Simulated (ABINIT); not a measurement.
SbAs (Stibarsen), 2 atoms in the cell. The typed cell holds 2 atoms: a = 4.295 Å, b = 4.295 Å, c = 4.295 Å, α = 55.88°, β = 55.88°, γ = 55.88°.  The cell isn't the ideal one: atoms moved at random, drawn with an rms of 0.05 Å.

* Program: ABINIT 10.8.3 (patched build)
* Task: single point
* Functional: PBE
* Potentials or basis: JTH PAW PBE v2.0
* Cutoff: 435 eV
* k mesh: 8 × 8 × 8
* Occupations: fermi-dirac, width 0.05 eV
* Spin: no spin polarisation
* Fine-grid cutoff: 870.764 eV
* Exchange and correlation inside the PAW spheres: full angular mesh (pawxcdev 0, this build's default; the released program takes 1)

Potentials or basis: JTH PAW PBE v2.0.

Run with:

```sh
$ abinit run.abi > log 2>&1
```

Hardware: 1 thread of Arm Neoverse V1 (shared host).

Problem. How long does it take, and how much memory?

Solution. Wall time 3.2 min on 1 thread of Arm Neoverse V1, with other jobs on the host, peak memory 0.25 GiB. Counts: scf iterations 12, mpi ranks 1, k points 260, bands 19, plane waves 1056.
